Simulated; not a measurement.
This script for an equation of state with a fit of IrO2, space group P4_2/mnm with the program through its Python package holds a mistake.

`iro2_eos.py`
```python
"""Bulk modulus of IrO2 from an E(V) curve."""

import logging
import sys

import dft as az
import numpy as np

logging.basicConfig(stream=sys.stdout, format="%(levelname)s:%(name)s:%(message)s")
log = logging.getLogger("run")
log.setLevel(logging.INFO)

VECTORS = np.array([
    [4.5051, 0.0, 0.0],
    [0.0, 4.5051, 0.0],
    [0.0, 0.0, 3.1586],
])
SITES = [
    ("Ir", (0.0, 0.0, 0.0)),
    ("Ir", (0.5, 0.5, 0.5)),
    ("O", (0.3077, 0.3077, 0.0)),
    ("O", (0.1923, 0.8077, 0.5)),
    ("O", (0.6923, 0.6923, 0.0)),
    ("O", (0.8077, 0.1923, 0.5)),
]


def on_lattice(cell):
    crystal = az.Crystal(lattice=az.Lattice.of(cell))
    for symbol, position in SITES:
        crystal = crystal.atom(symbol, position)
    return crystal

# scale the volume, keep shape and fractions
volumes, energies = [], []
for scale in np.linspace(0.95, 1.07, 5):
    cell = VECTORS * scale ** (1 / 3)
    job = on_lattice(cell).calculation()
    job = job.functional(az.Functional.PBE)
    job = job.basis(420)
    job = job.scf(tolerance=1e-09)
    job = job.kpoints(5, 5, 7)
    report = job.run().report
    volumes.append(abs(np.linalg.det(cell)) / len(SITES))
    energies.append(report["free_energy_ev"] / len(SITES))
    log.info(f"V = {volumes[-1]:8.4f} A^3/atom  F = {energies[-1]:.5f} eV/atom")

# third-order Birch-Murnaghan: a cubic in V^(-2/3)
x = np.array(volumes) ** (-2 / 3)
poly = np.polynomial.Polynomial.fit(x, energies, 3).convert()
roots = poly.deriv().roots()
x0 = min((r.real for r in roots if abs(r.imag) < 1e-9 and poly.deriv(2)(r.real) > 0), key=lambda r: abs(r - x.mean()))
v0 = x0 ** -1.5
b0 = 4 / 9 * poly.deriv(2)(x0) * v0 ** (-7 / 3) * 160.21766
b1 = 4 + 2 / 3 * x0 * poly.deriv(3)(x0) / poly.deriv(2)(x0)
log.info(f"V0 = {v0:.4f} A^3/atom, B0 = {b0:.1f} GPa, dB/dP = {b1:.2f}")
```

`python iro2_eos.py` gives:
```text
Traceback (most recent call last):
  File "iro2_eos.py", line 43, in <module>
    report = job.run().report
             ~~~~~~~^^
  ...
dft.RefusalError: YAML parse error: `scf.occupations.method` is required: fixed only where the cell keeps a band gap throughout the run, explicit beside scf.occupations.values (under evaluate: without them), else a smearing such as fermi_dirac (scf.occupations.width is optional; its entry in the input reference gives the default)
```
(Library frames cut from the traceback.)

Why does it end like this?

The fault: the occupations aren't stated. The change:

```diff
--- before
+++ after
@@ -40,2 +40,3 @@
     job = job.basis(420)
+    job = job.occupations("fermi_dirac", width=0.1)
     job = job.scf(tolerance=1e-09)
```

With that change:

Output of `python iro2_eos.py`:
```text
INFO:run:V =  10.1502 A^3/atom  F = -4355.83499 eV/atom
INFO:run:V =  10.4708 A^3/atom  F = -4355.86880 eV/atom
INFO:run:V =  10.7913 A^3/atom  F = -4355.88234 eV/atom
INFO:run:V =  11.1118 A^3/atom  F = -4355.87892 eV/atom
INFO:run:V =  11.4324 A^3/atom  F = -4355.86114 eV/atom
INFO:run:V0 = 10.8796 A^3/atom, B0 = 274.6 GPa, dB/dP = 4.86
```

Notes:
- Absolute energies stand on the zero of these potentials, so only differences at equal settings mean something.
- Spin is left out of this run.
- Shape and fractional positions are held along the curve, so the bulk modulus is an upper value where they are free to relax.
- For a metal this k-point mesh is coarse: on a finer one energies can move by several to tens of meV an atom and pressures by half a GPa or more, differences at one mesh by less.
- Spin-orbit coupling, which matters for elements this heavy, is left out.
- The starting cell is as deposited in a crystallographic database; the results hold for this polymorph, which needn't be the stable one.
- Timing: 13 s on 1 thread of Arm Neoverse V1, on a shared host, peak memory 0.4 GiB.
